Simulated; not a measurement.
Wanted: the native input for a run.

```
Task                : relaxation of cell and atoms
Functional          : PBEsol
Dispersion          : D3(BJ)
Potentials or basis : built-in PAW
Cutoff              : 420 eV (not typed: the program's choice for these potentials)
k mesh              : 6 × 6 × 6
Occupations         : fermi-dirac, width 0.05 eV
Spin                : no spin polarisation
```

The system is Al2O3.

```
Al O
1.0
     4.43348   -2.86990    0.00000
     4.43348    2.86990    0.00000
    -2.18855    0.00000    4.65786
Al O
4 6
Direct
  0.74202 0.92725 0.41896
  0.25798 0.07275 0.58104
  0.92725 0.74202 0.91896
  0.07275 0.25798 0.08104
  0.39269 0.18062 0.35495
  0.95736 0.04264 0.25000
  0.81938 0.60731 0.14505
  0.60731 0.81938 0.64505
  0.04264 0.95736 0.75000
  0.18062 0.39269 0.85495
```

The cell comes from a database or a generator and needn't be the stable form of this composition.

One way to write it, as run:

input.yaml

```yaml
crystal:
  lattice:
    - [4.4334771845, -2.8698963189, 0.0]
    - [4.4334771845, 2.8698963189, 0.0]
    - [-2.1885524425, 0.0, 4.657856567]
  atoms:
    - { symbol: Al, position: [0.742024, 0.927251, 0.418957] }
    - { symbol: Al, position: [0.257976, 0.072749, 0.581043] }
    - { symbol: Al, position: [0.927251, 0.742024, 0.918957] }
    - { symbol: Al, position: [0.072749, 0.257976, 0.081043] }
    - { symbol: O, position: [0.392686, 0.180622, 0.354953] }
    - { symbol: O, position: [0.957358, 0.042642, 0.25] }
    - { symbol: O, position: [0.819378, 0.607314, 0.145047] }
    - { symbol: O, position: [0.607314, 0.819378, 0.645047] }
    - { symbol: O, position: [0.042642, 0.957358, 0.75] }
    - { symbol: O, position: [0.180622, 0.392686, 0.854953] }
hamiltonian:
  xc: pbesol
  pseudopotentials: { kind: paw }
  dispersion: d3bj
kpoints:
  mp_grid: { grid: [6, 6, 6] }
scf:
  occupations: { method: fermi_dirac, width: 0.05 }
output:
  forces: true
  stress: true
  eigenvalues: true
relax:
  f_tol: 0.01
  max_steps: 40
  cell: { stress_tol: 0.05 }
```

Potentials or basis: built-in PAW.

The run is started by

```sh
$ dft run input.yaml --threads 4 --pin off --max-ram 11264MiB --backend cpu --events-out ev --progress --plain --runs-dir out
```

Results of the run:

The relaxed volume is 11.42 Å³/atom. The relaxed cell is a = 5.192 Å, b = 5.192 Å, c = 5.083 Å, α = 110.57°, β = 110.57°, γ = 66.77°, the space group after relaxing (to 0.05 Å) is C2/c (No. 15) and the energy gained by relaxing is 6.0 meV/atom. The ionic steps are 10. The pressure after relaxing is 0.0 GPa and the band gap on the k mesh is 4.68 eV, direct.

Caveat: the plane-wave basis is chosen anew once the cell has moved, so the energies of steps on either side of that aren't comparable; the pressure holds a Pulay correction of +0.7 GPa for the finite cutoff; the PAW data sets come from PBE, with cores solved anew for the run's functional, which leaves a small shift of forces and pressure.

Run time: 49 s on 4 threads of Arm Neoverse V1, with other jobs on the host, peak memory 0.56 GiB.
